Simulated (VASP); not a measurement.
# CuO (Tenorite) (C2/c) in VASP: a series of runs

One crystal, CuO (Tenorite), is run at these levels: PBE; tasks: phonons, elastic constants.

Program: VASP 6.6.1. These are calculated values, not measurements. Logs are shortened: lines on timing, memory, paths and dates and some standing lists are left out, and cuts for length are marked.

## Step 1: Starting point

It takes space group C2/c (No. 15, monoclinic). The conventional cell has a = 4.684 Å, b = 3.423 Å, c = 5.129 Å, α = 90.00°, β = 99.54°, γ = 90.00°. Cu (site symmetry -1) is surrounded by 4 O at 1.95 to 1.96 Å. Around O (site symmetry 2) lie 4 Cu at 1.95 to 1.96 Å.

## Step 2: Phonons, PBE

Contents of POSCAR:

```
CuO
1.0
    2.3418500000     -1.7113000000      0.0000000000
    2.3418500000      1.7113000000      0.0000000000
   -0.8500274268      0.0000000000      5.0578693947
Cu O
2 2
Direct
    0.5000000000      0.0000000000      0.5000000000
    0.0000000000      0.5000000000      0.0000000000
    0.4184000000      0.5816000000      0.7500000000
    0.5816000000      0.4184000000      0.2500000000
```

Contents of INCAR.step1:

```
SYSTEM = CuO
  PREC = Accurate
  ENCUT = 600
  EDIFF = 1E-8
  ISMEAR = 0
  SIGMA = 0.02
  LREAL = .False.
  LASPH = .True.
  NELM = 60
  ALGO = Normal
  ISIF = 3
  LWAVE = .False.
  LCHARG = .False.
  GGA = PE
  IBRION = 2
  NSW = 40
  EDIFFG = -0.002
```

Contents of INCAR.step2:

```
SYSTEM = CuO
  PREC = Accurate
  ENCUT = 600
  EDIFF = 1E-8
  ISMEAR = 0
  SIGMA = 0.02
  LREAL = .False.
  LASPH = .True.
  NELM = 60
  ALGO = Normal
  ISIF = 2
  LWAVE = .False.
  LCHARG = .False.
  GGA = PE
  IBRION = 6
  NFREE = 2
  POTIM = 0.015
  NSW = 1
```

Contents of KPOINTS:

```
Automatic mesh
0
Gamma
  7 7 4
  0 0 0
```

Potentials or basis: VASP PAW PBE potentials, release 64 (Cu, O).

The run is started by

```
$ cat potpaw_PBE.64/Cu/POTCAR potpaw_PBE.64/O/POTCAR > POTCAR
$ cp INCAR.step1 INCAR
$ mpirun -np 1 vasp_std > vasp.out
$ cp CONTCAR POSCAR
$ cp INCAR.step2 INCAR
$ mpirun -np 1 vasp_std > vasp.out
```

OUTCAR:

```text
SYSTEM = CuO
   PREC = Accurate
   ENCUT = 600
   EDIFF = 1E-8
   ISMEAR = 0
   LREAL = .False.
   LASPH = .True.
   NELM = 60
   ISIF = 2
   GGA = PE
   IBRION = 6
   NFREE = 2
   POTIM = 0.015
   NSW = 1

 ion  position               nearest neighbor table
   1  0.500  0.000  0.500-   3 1.96   4 1.96   4 1.96   3 1.96
   2  0.000  0.500  0.000-   4 1.96   3 1.96   4 1.96   3 1.96
   3  0.499  0.501  0.750-   2 1.96   1 1.96   2 1.96   1 1.96
   4  0.501  0.499  0.250-   1 1.96   2 1.96   2 1.96   1 1.96

  LATTYP: Found a base centered monoclinic cell.
 ALAT       =     4.2681584414
 B/A-ratio  =     0.9506179734
 C/A-ratio  =     1.2114711771
 COS(beta)  =    -0.0045593790

  Lattice vectors:

 A1 = (   2.1277488924,  -2.0286940638,   0.1642521578)
 A2 = (   2.1277488924,   2.0286940638,   0.1642521578)
 A3 = (  -0.4214748547,   0.0000000000,   5.1535448130)

Analysis of symmetry for initial positions (statically):
=====================================================================
 Subroutine PRICEL returns:
 Original cell was already a primitive cell.

 Routine SETGRP: Setting up the symmetry group for a
 base centered monoclinic supercell.

 Subroutine GETGRP returns: Found  4 space group operations
 (whereof  2 operations were pure point group operations)
 out of a pool of  4 trial point group operations.

The static configuration has the point symmetry S_2 .
 The point group associated with its full space group is C_2h.

Analysis of symmetry for dynamics (positions and initial velocities):
=====================================================================
 Subroutine PRICEL returns:
 Original cell was already a primitive cell.

 Routine SETGRP: Setting up the symmetry group for a
 base centered monoclinic supercell.

 Subroutine GETGRP returns: Found  4 space group operations
 (whereof  2 operations were pure point group operations)
 out of a pool of  4 trial point group operations.

The dynamic configuration has the point symmetry S_2 .
 The point group associated with its full space group is C_2h.

 Subroutine INISYM returns: Found  4 space group operations
 (whereof  2 operations are pure point group operations),
 and found     1 'primitive' translations

----------------------------------------------------------------------------------------

                                     Primitive cell

  volume of cell :      44.7720

  direct lattice vectors                    reciprocal lattice vectors
     2.127748892 -2.028694064  0.164252158     0.233515880 -0.246463974  0.019097742
     2.127748892  2.028694064  0.164252158     0.233515880  0.246463974  0.019097742
    -0.421474855  0.000000000  5.153544813    -0.014885089  0.000000000  0.192823842

  length of vectors
     2.944468326  2.944468326  5.170750931     0.340057172  0.340057172  0.193397518

  position of ions in fractional coordinates (direct lattice)
     0.500000000  1.000000000  0.500000000
     1.000000000  0.500000000  0.000000000
     0.498779436  0.501220564  0.750000000
     0.501220564  0.498779436  0.250000000

  ion indices of the primitive-cell ions
   primitive index   ion index
                 1           1
                 2           2
                 3           3
                 4           4

----------------------------------------------------------------------------------------
[... 84 lines left out ...]
   EFERMI =   0.00;   METHOD = LEGACY
   ISMEAR =     0;   SIGMA  =   0.02  broadening in eV -4-tet -1-fermi 0-gaus
   EFERMI_NEDOS =   21; number of points for ismear=-14 and -15
   IALGO  =     38    algorithm
   IMIX   =      4    mixing-type and parameters
     AMIX     =   0.40;   BMIX     =  1.00
     AMIX_MAG =   1.60;   BMIX_MAG =  1.00
  volume/ion in A,a.u.               =      11.19        75.53
  Fermi-wavevector in a.u.,A,eV,Ry     =   1.493593  2.822482 30.352168  2.230821
  Thomas-Fermi vector in A             =   2.605974
   LORBIT       =      0    0 simple, 1 ext, 2 COOP (PROOUT), +10 PAW based schemes
   GGA     = PE    functional components
   LHFCALC =     F    Hartree Fock is set to
   AEXX    =    0.0000 exact exchange contribution
   IVDW    =     0    specifies the selected vdW correction
   LEPSILON=     F    determine dielectric tensor
   LRPA    =     F    only Hartree local field effects (RPA)
 finite differences with symmetry
 non-spin polarized calculation
 Gauss-broadening in eV      SIGMA  =   0.02
  energy-cutoff  :      600.00
  volume of cell :       44.77
 maximum number of plane-waves:      1514
   NGX = 11   NGY = 11   NGZ = 21

--------------------------------------- Ionic step        1  -------------------------------------------

 number of electron      34.0000018 magnetization

 Free energy of the ion-electron system (eV)
  ---------------------------------------------------
  ext. energy  EPLUGINS =         0.00000000
  ---------------------------------------------------
  free energy    TOTEN  =       -19.74324654 eV

  energy without entropy =      -19.74291947  energy(sigma->0) =      -19.74308301

------------------------ aborting loop because EDIFF is reached ----------------------------------------

  FORCE on cell =-STRESS in cart. coord.  units (eV):
  Direction    XX          YY          ZZ          XY          YZ          ZX
  --------------------------------------------------------------------------------------
  -------------------------------------------------------------------------------------
  Total       -0.0048688      0.2063240      0.0164623      0.0000000      0.0000000      0.0169007
  in kB       -0.1742315      7.3833613      0.5891087      0.0000000      0.0000000      0.6047947
  external PRESSURE =       2.5994128 kB  Pullay stress =       0.0000000 kB
[... 95 lines left out ...]
  FREE ENERGIE OF THE ION-ELECTRON SYSTEM (eV)
  ---------------------------------------------------
  free  energy   TOTEN  =       -19.7421481629 eV

  energy  without entropy=      -19.7418201912  energy(sigma->0) =      -19.74198418

[... ionic steps 4 to 10 ...]

--------------------------------------- Ionic step       11  -------------------------------------------

 number of electron      34.0000019 magnetization

------------------------ aborting loop because EDIFF is reached ----------------------------------------
[... 71 lines left out ...]
--------------------------------------- Ionic step       13  -------------------------------------------

 number of electron      34.0000020 magnetization

 Free energy of the ion-electron system (eV)
  ---------------------------------------------------
  ext. energy  EPLUGINS =         0.00000000
  ---------------------------------------------------
  free energy    TOTEN  =       -19.74178428 eV

  energy without entropy =      -19.74143025  energy(sigma->0) =      -19.74160726

 E-fermi :   4.7659     XC(G=0): -11.2619

 val. band max:        4.7567033214   @ k =  -0.0000   0.1429  -0.2500
 cond. band min:       4.7673175024   @ k =  -0.1429   0.2857  -0.5000
 fundamental gap:      0.0106141809
 Fermi energy:         4.7659321916

 k-point     1 :       0.0000    0.0000    0.0000
  band No.  band energies     occupation
      1     -14.9366      2.00000
      2     -13.6629      2.00000
      3      -3.2300      2.00000
      4      -0.6396      2.00000
      5      -0.5085      2.00000
      6       1.0992      2.00000
[... 565 lines left out ...]
     20      10.1043      0.00000
     21      13.9204      0.00000

 [... further k-points ...]

------------------------ aborting loop because EDIFF is reached ----------------------------------------

  FORCE on cell =-STRESS in cart. coord.  units (eV):
  Direction    XX          YY          ZZ          XY          YZ          ZX
  --------------------------------------------------------------------------------------
  -------------------------------------------------------------------------------------
  Total       -0.0009662      0.2088746      0.0214049      0.0509913      0.0121505      0.0172375
  in kB       -0.0345753      7.4746344      0.7659804      1.8247374      0.4348097      0.6168505
  external PRESSURE =       2.7353465 kB  Pullay stress =       0.0000000 kB
[... 19 lines left out ...]
  FREE ENERGIE OF THE ION-ELECTRON SYSTEM (eV)
  ---------------------------------------------------
  free  energy   TOTEN  =       -19.7417842822 eV

  energy  without entropy=      -19.7414302461  energy(sigma->0) =      -19.74160726

 INTERNAL STRAIN TENSORS FROM DISPLACED ATOMS
 ============================================

 INTERNAL STRAIN TENSOR FOR ION    1 for displacements in x,y,z  (eV/Angst):
          X           Y           Z          XY          YZ          ZX
  --------------------------------------------------------------------------------
  x     0.00000     0.00000     0.00000     0.00000     0.00000     0.00000
  y     0.00000     0.00000     0.00000     0.00000     0.00000     0.00000
  z     0.00000     0.00000     0.00000     0.00000     0.00000     0.00000

 INTERNAL STRAIN TENSOR FOR ION    4 for displacements in x,y,z  (eV/Angst):
          X           Y           Z          XY          YZ          ZX
  --------------------------------------------------------------------------------
  x     0.00000     0.00000     0.00000    -0.66131     5.31782     0.00000
  y    -0.77025     0.12937     1.03247     0.00000     0.00000     5.33823
  z     0.00000     0.00000     0.00000     3.40032     0.81003     0.00000

 Eigenvectors and eigenvalues of the dynamical matrix
 ----------------------------------------------------

   1 f  =   15.034689 THz    94.465737 2PiTHz  501.503246 cm-1    62.178450 meV
             X         Y         Z           dx          dy          dz
      0.853137 -1.014347  2.658898    -0.000000   -0.000000   -0.000000
      1.063874  1.014347  0.082126    -0.000000    0.000000   -0.000000
      1.811643  0.004952  4.029411     0.056154    0.000000   -0.704874
      2.022380 -0.004952  1.452638    -0.056154   -0.000000    0.704874
[... 71 lines left out ...]
  12 f/i=    0.014229 THz     0.089400 2PiTHz    0.474612 cm-1     0.058844 meV
             X         Y         Z           dx          dy          dz
      0.853137 -1.014347  2.658898     0.624855    0.000900    0.092132
      1.063874  1.014347  0.082126     0.624855   -0.000900    0.092132
      1.811643  0.004952  4.029411     0.314521   -0.000000    0.046292
      2.022380 -0.004952  1.452638     0.314521   -0.000000    0.046292

 ELASTIC MODULI CONTR FROM IONIC RELAXATION (kBar)
 Direction    XX          YY          ZZ          XY          YZ          ZX
 --------------------------------------------------------------------------------
 XX          -8.3780      1.4071     11.2302     -0.0000     -0.0000     58.0642
 YY           1.4071     -0.2363     -1.8862      0.0000      0.0000     -9.7521
 ZZ          11.2302     -1.8862    -15.0534      0.0000      0.0000    -77.8311
 XY          -0.0000      0.0000      0.0000    -59.3617     21.9741      0.0000
 YZ          -0.0000      0.0000      0.0000     21.9741   -392.0472      0.0000
 ZX          58.0642     -9.7521    -77.8311      0.0000      0.0000   -402.4144
 --------------------------------------------------------------------------------
```

Wall time 14 min (1 thread of Intel Xeon 6975P-C (Granite Rapids), shared host); peak memory 0.35 GiB.

Results:

* Relaxed volume: 11.19 Å³/atom
* Relaxed cell: a = 2.944 Å, b = 2.944 Å, c = 5.171 Å, α = 90.19°, β = 90.19°, γ = 87.10°
* Space group after relaxing (to 0.05 Å): Cccm (No. 66)
* Highest phonon frequency at Γ, LO-TO splitting left out: 502 cm⁻¹

The path:
| step | energy change (eV) | largest force (eV/Å) | pressure (GPa) | volume (Å³) |
| --- | --- | --- | --- | --- |
| 1 | 0.0000 | 0.2531 | 6.34 | 40.54 |
| 2 | -0.0318 | 0.3436 | -2.92 | 42.94 |
| 3 | -0.0364 | 0.3190 | -0.67 | 42.28 |
| 4 | -0.0535 | 0.2589 | -0.48 | 42.47 |
| 5 | -0.0854 | 0.0553 | 0.26 | 43.00 |
| 6 | -0.0451 | 0.4547 | 2.56 | 43.97 |
| 7 | -0.0889 | 0.0661 | 0.81 | 43.23 |
| 8 | -0.1027 | 0.0437 | 0.31 | 43.55 |
| 9 | -0.1343 | 0.0006 | -1.15 | 44.49 |
| 10 | -0.1557 | 0.0276 | -4.11 | 46.21 |
| 11 | -0.1551 | 0.0195 | -3.09 | 45.67 |
| 12 | -0.1787 | 0.0224 | -1.08 | 45.14 |
| 13 | -0.1891 | 0.0289 | 0.92 | 44.62 |
| 14 | -0.1901 | 0.0380 | 1.84 | 44.38 |
| 15 | -0.2000 | 0.0664 | 0.30 | 44.71 |
| 16 | -0.2005 | 0.0717 | -0.15 | 44.80 |
| 17 | -0.2005 | 0.0714 | -0.11 | 44.79 |
| 18 | -0.2012 | 0.0490 | -0.01 | 44.76 |
| 19 | -0.2017 | 0.0067 | 0.17 | 44.68 |
| 20 | -0.2022 | 0.0045 | -0.07 | 44.76 |
| 21 | -0.2028 | 0.0018 | -0.67 | 44.94 |
| 22 | -0.2030 | 0.0017 | -0.60 | 44.92 |
| 23 | -0.2035 | 0.0011 | -0.41 | 44.88 |
| 24 | -0.2039 | 0.0010 | -0.05 | 44.78 |
| 25 | -0.2039 | 0.0012 | 0.00 | 44.77 |
| 26 | -0.2039 | 0.0012 | -0.02 | 44.78 |
| 27 | -0.2039 | 0.0016 | -0.02 | 44.78 |
| 28 | -0.2039 | 0.0025 | 0.00 | 44.77 |
| 29 | -0.2039 | 0.0043 | 0.05 | 44.76 |
| 30 | -0.2039 | 0.0038 | 0.04 | 44.76 |
| 31 | -0.2039 | 0.0040 | 0.01 | 44.77 |
| 32 | -0.2039 | 0.0043 | -0.02 | 44.78 |
| 33 | -0.2039 | 0.0039 | -0.02 | 44.78 |
| 34 | -0.2039 | 0.0027 | 0.00 | 44.77 |
| 35 | -0.2039 | 0.0004 | 0.04 | 44.76 |
| 36 | -0.2039 | 0.0014 | 0.03 | 44.77 |
| 37 | -0.2039 | 0.0012 | 0.02 | 44.77 |

Final structure:
```
Cu O
1.0
     2.12775   -2.02869    0.16425
     2.12775    2.02869    0.16425
    -0.42147    0.00000    5.15354
Cu O
2 2
Direct
  0.50000 0.00000 0.50000
  0.00000 0.50000 0.00000
  0.49878 0.50122 0.75000
  0.50122 0.49878 0.25000
```

Phonon frequencies in cm⁻¹ (negative: imaginary):
```
              q point                                frequencies
(0.000, 0.000, 0.000)  0 0 0 170 172 284 293 299 445 457 489 502
```

Caveat: the run has no spin polarisation.

## Step 3: Elastic constants, PBE

POSCAR is that of step 2.

Contents of INCAR.step1:

```
SYSTEM = CuO
  ALGO = Normal
  EDIFF = 1E-8
  EDIFFG = -0.002
  ENCUT = 600
  GGA = PE
  IBRION = 2
  ISIF = 3
  ISMEAR = 0
  LASPH = .True.
  LCHARG = .False.
  LREAL = .False.
  LWAVE = .False.
  NELM = 60
  NSW = 40
  PREC = Accurate
  SIGMA = 0.02
```

Contents of INCAR.step2:

```
SYSTEM = CuO
  ALGO = Normal
  EDIFF = 1E-8
  ENCUT = 600
  GGA = PE
  IBRION = 6
  ISIF = 3
  ISMEAR = 0
  LASPH = .True.
  LCHARG = .False.
  LREAL = .False.
  LWAVE = .False.
  NELM = 60
  NFREE = 2
  NSW = 1
  POTIM = 0.015
  PREC = Accurate
  SIGMA = 0.02
```

Contents of KPOINTS:

```
k-points
0
Gamma
  5 5 3
  0 0 0
```

Potentials or basis: VASP PAW PBE potentials, release 64 (Cu, O).

The run is started by

```
$ cat potpaw_PBE.64/Cu/POTCAR potpaw_PBE.64/O/POTCAR > POTCAR
$ cp INCAR.step1 INCAR
$ mpirun -np 1 vasp_std > vasp.out
$ cp CONTCAR POSCAR
$ cp INCAR.step2 INCAR
$ mpirun -np 1 vasp_std > vasp.out
```

It took 9.4 min on 1 thread of Intel Xeon 6975P-C (Granite Rapids), shared host; peak memory 0.23 GiB.

It converged, with:

```
Relaxed volume                                          : 11.16 Å³/atom
Relaxed cell                                            : a = 2.938 Å, b = 2.938 Å, c = 5.181 Å, α = 90.78°, β = 90.78°, γ = 87.28°
Space group after relaxing (to 0.05 Å)                  : C2/c (No. 15)
Voigt bulk modulus                                      : 151 GPa
Highest phonon frequency at Γ, LO-TO splitting left out : 514 cm⁻¹
```

The path:
| step | energy change (eV) | largest force (eV/Å) | pressure (GPa) | volume (Å³) |
| --- | --- | --- | --- | --- |
| 1 | 0.0000 | 0.2117 | 6.26 | 40.54 |
| 2 | -0.0273 | 0.3052 | -3.05 | 42.91 |
| 3 | -0.0334 | 0.2753 | -0.46 | 42.17 |
| 4 | -0.0454 | 0.2200 | -0.29 | 42.31 |
| 5 | -0.0688 | 0.0450 | 0.36 | 42.71 |
| 6 | -0.0568 | 0.3939 | 2.37 | 43.46 |
| 7 | -0.0744 | 0.0933 | 1.01 | 42.98 |
| 8 | -0.0825 | 0.0847 | 0.76 | 43.16 |
| 9 | -0.1048 | 0.0759 | -0.01 | 43.71 |
| 10 | -0.1349 | 0.0791 | -1.50 | 44.76 |
| 11 | -0.1271 | 0.1571 | -4.65 | 46.66 |
| 12 | -0.1422 | 0.1158 | -2.32 | 45.37 |
| 13 | -0.1703 | 0.0701 | -0.66 | 44.92 |
| 14 | -0.1866 | 0.0067 | 1.47 | 44.35 |
| 15 | -0.1875 | 0.0451 | 2.40 | 44.11 |
| 16 | -0.1972 | 0.1377 | -0.66 | 44.83 |
| 17 | -0.1978 | 0.1227 | -0.06 | 44.68 |
| 18 | -0.2000 | 0.0719 | -0.16 | 44.67 |
| 19 | -0.2007 | 0.0243 | -0.24 | 44.66 |
| 20 | -0.2012 | 0.0176 | 0.27 | 44.52 |
| 21 | -0.2013 | 0.0150 | 0.48 | 44.47 |
| 22 | -0.2016 | 0.0160 | 0.46 | 44.48 |
| 23 | -0.2023 | 0.0188 | 0.36 | 44.51 |
| 24 | -0.2031 | 0.0244 | 0.14 | 44.58 |
| 25 | -0.2031 | 0.0266 | 0.06 | 44.60 |
| 26 | -0.2033 | 0.0155 | -0.02 | 44.64 |
| 27 | -0.2034 | 0.0024 | -0.11 | 44.69 |
| 28 | -0.2034 | 0.0037 | -0.11 | 44.68 |
| 29 | -0.2034 | 0.0008 | 0.12 | 44.63 |
| 30 | -0.2034 | 0.0017 | 0.03 | 44.65 |
| 31 | -0.2034 | 0.0026 | 0.02 | 44.65 |
| 32 | -0.2034 | 0.0048 | 0.02 | 44.66 |
| 33 | -0.2034 | 0.0092 | 0.02 | 44.66 |
| 34 | -0.2034 | 0.0074 | 0.01 | 44.66 |
| 35 | -0.2034 | 0.0034 | 0.00 | 44.67 |
| 36 | -0.2034 | 0.0006 | -0.04 | 44.67 |
| 37 | -0.2034 | 0.0011 | -0.04 | 44.67 |
| 38 | -0.2034 | 0.0020 | 0.06 | 44.64 |
| 39 | -0.2035 | 0.0002 | 0.00 | 44.66 |

Final structure:
```cif
data_structure
_symmetry_space_group_name_H-M 'P 1'
_symmetry_Int_Tables_number 1
_cell_length_a 2.9379
_cell_length_b 2.9379
_cell_length_c 5.1810
_cell_angle_alpha 90.781
_cell_angle_beta 90.781
_cell_angle_gamma 87.277
_cell_volume 44.66
loop_
_atom_site_label
_atom_site_type_symbol
_atom_site_fract_x
_atom_site_fract_y
_atom_site_fract_z
_atom_site_occupancy
Cu1 Cu 0.50000 0.00000 0.50000 1
Cu2 Cu 0.00000 0.50000 0.00000 1
O1 O 0.49424 0.50576 0.75000 1
O2 O 0.50576 0.49424 0.25000 1
```

Phonon frequencies in cm⁻¹ (negative: imaginary):
```
              q point                                frequencies
(0.000, 0.000, 0.000)  0 0 0 170 172 279 284 294 460 467 501 514
```

Elastic tensor in Voigt notation (GPa, in the Cartesian axes of the cell as first typed):
```
154 128 126   0  -4   0
128 134 118   0  -3   0
126 118 329   0 -21   0
  0   0   0  -1   0   2
 -4  -3 -21   0  18   0
  0   0   0   2   0  68
```

Clamped-ion elastic tensor (GPa):
```
154 128 125   0  -9   0
128 134 119   0   0   0
125 119 333   0 -10   0
  0   0   0  52   0   4
 -9   0 -10   0  56   0
  0   0   0   4   0  78
```

Caveat: the k mesh is coarse (spacing up to 0.46 Å⁻¹), so the values aren't converged; the elastic tensor has a negative eigenvalue, so either the cell is unstable as it stands or the mesh is too thin; the run has no spin polarisation.
